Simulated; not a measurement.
# CaBi6P4O20: gradients and densities at the nuclei, part 2 of 3

Wanted: quadrupolar parameters for every site of CaBi6P4O20, with a sense of how robust they are. The cell is a computed entry of the Materials Project. Planned: a single point, then r2SCAN, then a check of ecutwfc with kind.

DFT, PBE, plane-wave PAW, default files, scalar-relativistic, as far as a step names no other. The steps go on from the part before.

## 3. Functional r2SCAN

input.yaml reads:

```yaml
crystal:
  lattice:
    - [6.988591, 0.0, 0.0]
    - [-2.945941, 7.11781, 0.0]
    - [-0.57136, -3.198684, 8.734176]
  atoms:
    - { symbol: Ca, position: [0.0, 0.5, 0.0] }
    - { symbol: Bi, position: [0.809249, 0.803535, 0.322556] }
    - { symbol: Bi, position: [0.336013, 0.63167, 0.513413] }
    - { symbol: Bi, position: [0.433157, 0.290429, 0.08468] }
    - { symbol: Bi, position: [0.566843, 0.709571, 0.91532] }
    - { symbol: Bi, position: [0.663987, 0.36833, 0.486587] }
    - { symbol: Bi, position: [0.190751, 0.196465, 0.677444] }
    - { symbol: P, position: [0.34084, 0.889432, 0.251771] }
    - { symbol: P, position: [0.65916, 0.110568, 0.748229] }
    - { symbol: P, position: [0.948651, 0.233743, 0.238921] }
    - { symbol: P, position: [0.051349, 0.766257, 0.761079] }
    - { symbol: O, position: [0.447978, 0.472286, 0.637478] }
    - { symbol: O, position: [0.148741, 0.999087, 0.832498] }
    - { symbol: O, position: [0.34586, 0.812133, 0.079348] }
    - { symbol: O, position: [0.225113, 0.685454, 0.759571] }
    - { symbol: O, position: [0.517321, 0.875305, 0.351957] }
    - { symbol: O, position: [0.890904, 0.671367, 0.854279] }
    - { symbol: O, position: [0.482679, 0.124695, 0.648043] }
    - { symbol: O, position: [0.053662, 0.297557, 0.410175] }
    - { symbol: O, position: [0.635281, 0.891221, 0.69413] }
    - { symbol: O, position: [0.851259, 0.000913, 0.167502] }
    - { symbol: O, position: [0.774887, 0.314546, 0.240429] }
    - { symbol: O, position: [0.946338, 0.702443, 0.589825] }
    - { symbol: O, position: [0.552022, 0.527714, 0.362522] }
    - { symbol: O, position: [0.879401, 0.252161, 0.72994] }
    - { symbol: O, position: [0.317581, 0.408916, 0.904696] }
    - { symbol: O, position: [0.65414, 0.187867, 0.920652] }
    - { symbol: O, position: [0.682419, 0.591084, 0.095304] }
    - { symbol: O, position: [0.109096, 0.328633, 0.145721] }
    - { symbol: O, position: [0.364719, 0.108779, 0.30587] }
    - { symbol: O, position: [0.120599, 0.747839, 0.27006] }
kpoints:
  mp_grid: { grid: [4, 3, 3] }
scf:
  occupations: { method: fermi_dirac, width: 0.02 }
hamiltonian:
  xc: r2scan
  pseudopotentials: { kind: paw }
output:
  forces: true
  stress: true
  populations: true
  efg:
    quadrupole_moments_barn: { Ca: -0.0408, Bi: -0.516, O: -0.02558 }
    contact_densities: true
```

Launch:

```console
dft run input.yaml --threads 1 --pin off --max-ram 3072MiB --backend cpu --events-out ev --progress --plain --runs-dir out
```

Standard output:

```text
Warning: RAYON_NUM_THREADS=1 ignored (pool sized by the plan → 1); use --threads N
Bi: output.efg is read without spin–orbit coupling, which moves field gradients at and beside such atoms by some per cent and up to a factor of two; PAW files take it under magnetization.noncollinear and magnetization.spin_orbit
Engine: dft, aarch64-unknown-linux-gnu
Pseudopotentials: kind: paw
Pseudopotential: Ca, paw, valence charge 10, recommended cutoff 500 eV (meta_gga), Ca.paw
Pseudopotential: Bi, paw, valence charge 15, recommended cutoff 500 eV (meta_gga), Bi.paw
Pseudopotential: P, paw, valence charge 5, recommended cutoff 500 eV (meta_gga), P.paw
Pseudopotential: O, paw, valence charge 6, recommended cutoff 500 eV (meta_gga), O.paw
Functional definition: r2SCAN
  parameter k0 = 0.174
  parameter k1 = 0.065
  parameter a1 = 4.9479
  exchange = r2scan_x(k0 = k0, k1 = k1, a1 = a1)
  correlation = r2scan_c
Crystal: 31 atoms, lattice volume = 434.468 Å³
Basis set: ecut = 500 eV, 11003 PW (Γ), exchange–correlation on 216×240×288 points (64 copies of the dense FFT grid, shifted against one another)
Bands: 151, of which v1, the nominal top of the filled ones, is band 120 counted from 1 (119 counted from 0)
Symmetry: 2 space group operations
Space group: P-1 (ITA 2), of the structure as read, at distance tolerance 7.6e-5 Å
k-points: 19 of 36
Non-local potential: Ca, projectors of the file, l = 0: 3, l = 1: 2, l = 2: 2
Non-local potential: Bi, projectors of the file, l = 0: 2, l = 1: 2, l = 2: 2, l = 3: 2
Non-local potential: P, projectors of the file, l = 0: 2, l = 1: 2, l = 2: 2
Non-local potential: O, projectors of the file, l = 0: 2, l = 1: 2, l = 2: 1
PAW form: soft (Blöchl's): semilocal exchange-correlation on the pseudo side does not see the compensation charge
PAW frozen core: Ca, regenerated for the run's functional (the file was generated under x = pbe(κ = 0.804, μ = 0.2195149727645171), c = pbe(β = 0.06672455060314922))
PAW frozen core: Bi, regenerated for the run's functional (the file was generated under x = pbe(κ = 0.804, μ = 0.2195149727645171), c = pbe(β = 0.06672455060314922))
PAW frozen core: P, regenerated for the run's functional (the file was generated under x = pbe(κ = 0.804, μ = 0.2195149727645171), c = pbe(β = 0.06672455060314922))
PAW frozen core: O, regenerated for the run's functional (the file was generated under x = pbe(κ = 0.804, μ = 0.2195149727645171), c = pbe(β = 0.06672455060314922))
PAW one-centre angular grid: Ca, 302 points (default); XC on 160 Gauss nodes
PAW one-centre angular grid: Bi, 590 points (default); XC on 160 Gauss nodes
PAW one-centre angular grid: P, 302 points (default); XC on 160 Gauss nodes
PAW one-centre angular grid: O, 302 points (default); XC on 160 Gauss nodes
Initial density: superposition of atomic densities (neutral atoms: chi_scale 0, normalization atom), corrected by the library's trained network
Initial wavefunctions: pseudopotential atomic-orbital guess
Functional: x = r2scan, c = r2scan; τ floored in thin density (d = 2e-4 eV/Å³)
SCF iter   1: F=—  HF=-90708.662880 eV  |F-HF|=—  |Δ(HF+E_count)|=         —  Δρ=8.33e-3  dr2=3.12e-1  dr2_τ=2.03e0  ethr=1.77e-3  ⟨swp⟩=7.9  Hψ=13302  notcnv=0  defer=289
preconditioner: auto → Resta (q_TF=auto, 2.471 Å⁻¹)  ε∞=3.2  [insulator: Δε(μ)=4.088 eV  Ē_g=18.674 eV  σ=0.020 eV  W_gap=1.00  n_scr=108 (ndim 8)  ℏωp=27.5 eV  f_vac=0.048  D(μ)=0.00/eV (n_scr^D=0)  ε∞_Penn≈3.2]
SCF iter   2: F=—  HF=-90709.243292 eV  |F-HF|=—  |Δ(HF+E_count)|=   5.80e-1  Δρ=4.92e-3  dr2=5.81e-2  dr2_τ=8.66e-3  ethr=1.30e-4  ⟨swp⟩=2.9  Hψ=5206  notcnv=0  defer=479
SCF iter   3: F=—  HF=-90709.240390 eV  |F-HF|=—  |Δ(HF+E_count)|=   2.90e-3  Δρ=1.69e-3  dr2=1.10e-2  dr2_τ=1.40e-3  ethr=2.42e-5  ⟨swp⟩=3.2  Hψ=4789  notcnv=0  defer=479
SCF iter   4: F=—  HF=-90709.239709 eV  |F-HF|=—  |Δ(HF+E_count)|=   6.81e-4  Δρ=7.87e-4  dr2=2.45e-3  dr2_τ=4.07e-4  ethr=4.59e-6  ⟨swp⟩=2.2  Hψ=3835  notcnv=0  defer=479
SCF iter   5: F=—  HF=-90709.239360 eV  |F-HF|=—  |Δ(HF+E_count)|=   3.49e-4  Δρ=1.79e-4  dr2=9.04e-5  dr2_τ=1.79e-5  ethr=1.02e-6  ⟨swp⟩=2.0  Hψ=3802  notcnv=0  defer=479
SCF iter   6: F=—  HF=-90709.239490 eV  |F-HF|=—  |Δ(HF+E_count)|=   1.29e-4  Δρ=5.93e-5  dr2=1.46e-5  dr2_τ=1.62e-6  ethr=3.77e-8  ⟨swp⟩=2.4  Hψ=4153  notcnv=0  defer=479
SCF iter   7: F=—  HF=-90709.239493 eV  |F-HF|=—  |Δ(HF+E_count)|=   3.41e-6  Δρ=2.24e-5  dr2=1.83e-6  dr2_τ=2.59e-7  ethr=6.09e-9  ⟨swp⟩=2.0  Hψ=4083  notcnv=0  defer=479
SCF iter   8: F=—  HF=-90709.239493 eV  |F-HF|=—  |Δ(HF+E_count)|=   1.91e-7  Δρ=8.57e-6  dr2=3.30e-7  dr2_τ=3.18e-8  ethr=7.61e-10  ⟨swp⟩=2.0  Hψ=4089  notcnv=0  defer=479
SCF iter   9: F=-90709.239493 eV  HF=-90709.239493 eV  |F-HF|=1.72e-9  |Δ(HF+E_count)|=   2.32e-8  Δρ=2.40e-6  dr2=2.24e-8  dr2_τ=3.02e-9  ethr=4.17e-11  ⟨swp⟩=19.1  Hψ=18928  notcnv=0
SCF 1 converged in 9 iterations: F = -90709.239493 eV  dr2 = 2.24e-8
SCF converged after 9 iterations
Free energy (F): -90709.239493 eV
Harris-Foulkes:  -90709.239493 eV  (|F-HF|=1.72e-9)
Internal energy: -90709.239493 eV  (E = F + TS)
E sigma→0 (E₀):  -90709.239493 eV
Fermi energy:    8.793280 eV
--- Per-component energies (eV) ---
  E_band       = -1127.547011
  E_kinetic    = 5934.170307
  E_local      = -17461.048122  (includes V_loc(G=0)·N_el)
  E_nonlocal   = 4525.617259
  E_hartree    = 5896.543189
  E_xc         = -2701.779624
  E_vxc        = -3535.928803  (∫ρ·V_xc dr)
  E_paw        = -70500.309655  (= ΣΔE_a)
  E_vpaw       = -2612.212600  (= ΣTr[D̂ρ^β])
  E_aug_tail   = 0.018877  (compensation charges beyond the density's cutoff)
  E_vtau       = 228.746056  (kinetic-family band-sum trace: ∫τ·v_τ [+ j·A + Jᵃ·Aᵃ] dr)
  E_ewald      = -16406.482155
  E_core_change = 4.030431  (= ΣΔE_core)
  E_smearing   = -0.000000  (= −TS)
  E_closure    = -0.000000  (closes the sum)
  Σ components = -90709.239493   (vs F -90709.239493, Δ=0.00e0)
--- Forces (eV/Å), atoms counted from 1 ---
  atom   1  Ca     0.00000000     0.00000000     0.00000000
  atom   2  Bi    -0.10669566    -0.19516495    -0.41187100
  atom   3  Bi     0.31776446    -0.22654443     0.10894028
  atom   4  Bi     0.00663698     0.30808732    -0.03558698
  atom   5  Bi    -0.00663698    -0.30808732     0.03558698
  atom   6  Bi    -0.31776446     0.22654443    -0.10894028
  atom   7  Bi     0.10669566     0.19516495     0.41187100
  atom   8  P     -0.17263089    -0.14774056     0.03101575
  atom   9  P      0.17263089     0.14774056    -0.03101575
  atom  10  P      0.04870972     0.05185700    -0.10953087
  atom  11  P     -0.04870972    -0.05185700     0.10953087
  atom  12  O     -0.08816016     0.13626237    -0.21138927
  atom  13  O      0.02702615    -0.35052475    -0.26076530
  atom  14  O     -0.07026000    -0.06967879     0.42948721
  atom  15  O     -0.42206690     0.15472633    -0.05978092
  atom  16  O     -0.28275234     0.12121051    -0.31144789
  atom  17  O      0.30681459     0.32368860    -0.31171220
  atom  18  O      0.28275234    -0.12121051     0.31144789
  atom  19  O     -0.10142807     0.10544602    -0.44279902
  atom  20  O     -0.21123949     0.39510019     0.08011450
  atom  21  O     -0.02702615     0.35052475     0.26076530
  atom  22  O      0.42206690    -0.15472633     0.05978092
  atom  23  O      0.10142807    -0.10544602     0.44279902
  atom  24  O      0.08816016    -0.13626237     0.21138927
  atom  25  O     -0.40244024    -0.40022274     0.12687851
  atom  26  O      0.08143363    -0.04089114    -0.38000666
  atom  27  O      0.07026000     0.06967879    -0.42948721
  atom  28  O     -0.08143363     0.04089114     0.38000666
  atom  29  O     -0.30681459    -0.32368860     0.31171220
  atom  30  O      0.21123949    -0.39510019    -0.08011450
  atom  31  O      0.40244024     0.40022274    -0.12687851
  max |Σ_I F_I| component: 1.11e-16 eV/Å
--- Stress (GPa, compression-positive) ---
       -4.312870      -0.010773      -0.080529
       -0.010773      -4.853080      -0.012401
       -0.080529      -0.012402      -4.758439
  P = ⅓ Tr σ = -4.6415 GPa (-46.415 kbar)
--- PAW observables at the nuclei: V_zz in 10²¹ V/m², potentials from the cell's mean, atoms counted from 1 ---
  atom   1  Ca V_zz =    +2.245334   η = 0.7138   by run symmetry: allowed   C_q = -2.2151 MHz
            electrostatic potential = -2216.510635 V   contact ρ = 41202.734710 e/Å³
  atom   2  Bi V_zz =   -57.041014   η = 0.3818   by run symmetry: allowed   C_q = +711.6907 MHz
            electrostatic potential = -17827.526419 V   contact ρ = 17899189.998540 e/Å³
  atom   3  Bi V_zz =   -37.986798   η = 0.3463   by run symmetry: allowed   C_q = +473.9546 MHz
            electrostatic potential = -17827.653055 V   contact ρ = 17899309.144770 e/Å³
  atom   4  Bi V_zz =   -29.893022   η = 0.2909   by run symmetry: allowed   C_q = +372.9700 MHz
            electrostatic potential = -17827.437218 V   contact ρ = 17899431.039886 e/Å³
  atom   5  Bi V_zz =   -29.893022   η = 0.2909   by run symmetry: allowed   C_q = +372.9700 MHz
            electrostatic potential = -17827.437218 V   contact ρ = 17899431.039886 e/Å³
  atom   6  Bi V_zz =   -37.986798   η = 0.3463   by run symmetry: allowed   C_q = +473.9546 MHz
            electrostatic potential = -17827.653055 V   contact ρ = 17899309.144770 e/Å³
  atom   7  Bi V_zz =   -57.041014   η = 0.3818   by run symmetry: allowed   C_q = +711.6907 MHz
            electrostatic potential = -17827.526419 V   contact ρ = 17899189.998540 e/Å³
  atom   8  P  V_zz =    -0.975021   η = 0.2645   by run symmetry: allowed
            electrostatic potential = -1492.480644 V   contact ρ = 15982.697621 e/Å³
  atom   9  P  V_zz =    -0.975021   η = 0.2645   by run symmetry: allowed
            electrostatic potential = -1492.480644 V   contact ρ = 15982.697621 e/Å³
  atom  10  P  V_zz =    +0.617085   η = 0.7123   by run symmetry: allowed
            electrostatic potential = -1492.501391 V   contact ρ = 15982.763508 e/Å³
  atom  11  P  V_zz =    +0.617085   η = 0.7123   by run symmetry: allowed
            electrostatic potential = -1492.501391 V   contact ρ = 15982.763508 e/Å³
  atom  12  O  V_zz =    -2.527879   η = 0.7426   by run symmetry: allowed   C_q = +1.5635 MHz
            electrostatic potential = -624.688230 V   contact ρ = 2153.937982 e/Å³
  atom  13  O  V_zz =    +9.018886   η = 0.6349   by run symmetry: allowed   C_q = -5.5784 MHz
            electrostatic potential = -624.708426 V   contact ρ = 2152.076653 e/Å³
  atom  14  O  V_zz =    +8.801302   η = 0.1227   by run symmetry: allowed   C_q = -5.4438 MHz
            electrostatic potential = -624.837613 V   contact ρ = 2151.852844 e/Å³
  atom  15  O  V_zz =    +8.688617   η = 0.4404   by run symmetry: allowed   C_q = -5.3741 MHz
            electrostatic potential = -624.873315 V   contact ρ = 2152.110970 e/Å³
  atom  16  O  V_zz =    +9.469257   η = 0.2551   by run symmetry: allowed   C_q = -5.8569 MHz
            electrostatic potential = -624.664393 V   contact ρ = 2151.820589 e/Å³
  atom  17  O  V_zz =    +9.112903   η = 0.3016   by run symmetry: allowed   C_q = -5.6365 MHz
            electrostatic potential = -624.851097 V   contact ρ = 2151.686771 e/Å³
  atom  18  O  V_zz =    +9.469257   η = 0.2551   by run symmetry: allowed   C_q = -5.8569 MHz
            electrostatic potential = -624.664393 V   contact ρ = 2151.820589 e/Å³
  atom  19  O  V_zz =    +8.377951   η = 0.5980   by run symmetry: allowed   C_q = -5.1819 MHz
            electrostatic potential = -624.790119 V   contact ρ = 2152.393897 e/Å³
  atom  20  O  V_zz =    +8.639945   η = 0.3794   by run symmetry: allowed   C_q = -5.3440 MHz
            electrostatic potential = -624.756845 V   contact ρ = 2152.298569 e/Å³
  atom  21  O  V_zz =    +9.018886   η = 0.6349   by run symmetry: allowed   C_q = -5.5784 MHz
            electrostatic potential = -624.708426 V   contact ρ = 2152.076653 e/Å³
  atom  22  O  V_zz =    +8.688617   η = 0.4404   by run symmetry: allowed   C_q = -5.3741 MHz
            electrostatic potential = -624.873315 V   contact ρ = 2152.110970 e/Å³
  atom  23  O  V_zz =    +8.377951   η = 0.5980   by run symmetry: allowed   C_q = -5.1819 MHz
            electrostatic potential = -624.790119 V   contact ρ = 2152.393897 e/Å³
  atom  24  O  V_zz =    -2.527879   η = 0.7426   by run symmetry: allowed   C_q = +1.5635 MHz
            electrostatic potential = -624.688230 V   contact ρ = 2153.937982 e/Å³
  atom  25  O  V_zz =    +8.862048   η = 0.1239   by run symmetry: allowed   C_q = -5.4814 MHz
            electrostatic potential = -624.812130 V   contact ρ = 2151.966438 e/Å³
  atom  26  O  V_zz =    -5.831353   η = 0.7581   by run symmetry: allowed   C_q = +3.6068 MHz
            electrostatic potential = -624.580687 V   contact ρ = 2153.700810 e/Å³
  atom  27  O  V_zz =    +8.801302   η = 0.1227   by run symmetry: allowed   C_q = -5.4438 MHz
            electrostatic potential = -624.837613 V   contact ρ = 2151.852844 e/Å³
  atom  28  O  V_zz =    -5.831353   η = 0.7581   by run symmetry: allowed   C_q = +3.6068 MHz
            electrostatic potential = -624.580687 V   contact ρ = 2153.700810 e/Å³
  atom  29  O  V_zz =    +9.112903   η = 0.3016   by run symmetry: allowed   C_q = -5.6365 MHz
            electrostatic potential = -624.851097 V   contact ρ = 2151.686771 e/Å³
  atom  30  O  V_zz =    +8.639945   η = 0.3794   by run symmetry: allowed   C_q = -5.3440 MHz
            electrostatic potential = -624.756845 V   contact ρ = 2152.298569 e/Å³
  atom  31  O  V_zz =    +8.862048   η = 0.1239   by run symmetry: allowed   C_q = -5.4814 MHz
            electrostatic potential = -624.812130 V   contact ρ = 2151.966438 e/Å³
--- Band table (eV; the first three rows and the last of 19) ---
[... 4 lines left out ...]
--- Löwdin populations: 31 sites ---
  site symbol       q [e]
     0     Ca      8.2726
     1     Bi     13.4460
     2     Bi     13.4368
     3     Bi     13.3775
     4     Bi     13.3775
     5     Bi     13.4368
     6     Bi     13.4460
     7      P      2.8301
     8      P      2.8301
     9      P      2.8274
    10      P      2.8274
    11      O      6.8386
    12      O      6.8496
    13      O      6.9091
    14      O      6.8722
    15      O      6.8685
    16      O      6.9147
    17      O      6.8685
    18      O      6.8764
    19      O      6.8536
    20      O      6.8496
    21      O      6.8722
    22      O      6.8764
    23      O      6.8386
    24      O      6.9128
    25      O      6.8577
    26      O      6.9091
    27      O      6.8577
    28      O      6.9147
    29      O      6.8536
    30      O      6.9128
  spilling = 0.009940 (of n_electrons = 240.000000)
```

Run time: 4.2 min. Hardware: 1 thread of Arm Neoverse V2, shared host; peak memory 2.2 GiB.

State: gap on the mesh 4.02 eV, largest force 0.582 eV/Å, pressure -4.6 GPa.

What changed since step 2 (V_zz in 10²¹ V/m²; 10 of 16 rows, with the four largest changes of size):

| site | atoms | V_zz, PBE | V_zz, r2SCAN | η, PBE | η, r2SCAN |
| --- | --- | --- | --- | --- | --- |
| Ca | 1 | 2.15 | 2.25 | 0.71 | 0.71 |
| Bi2 | 2, 7 | -53.1 | -57.0 | 0.41 | 0.38 |
| Bi3 | 3, 6 | -34.9 | -38.0 | 0.37 | 0.35 |
| Bi4 | 4, 5 | -27.8 | -29.9 | 0.34 | 0.29 |
| P8 | 8, 9 | -0.94 | -0.98 | 0.30 | 0.26 |
| P10 | 10, 11 | 0.57 | 0.62 | 0.72 | 0.71 |
| O12 | 12, 24 | -2.46 | -2.53 | 0.71 | 0.74 |
| O13 | 13, 21 | 8.87 | 9.02 | 0.68 | 0.63 |
| O14 | 14, 27 | 8.71 | 8.80 | 0.13 | 0.12 |
| O19 | 19, 23 | 8.15 | 8.38 | 0.61 | 0.60 |

The sizes of the gradients above 0.15 moved by 2.5 % in the median, 9 % at the site that moves most (small gradients counted from 0.15; Bi3, -34.9 to -38.0). The cutoff follows the datasets, from 420 to 500 eV.

(Continued in part 3 of 3.)
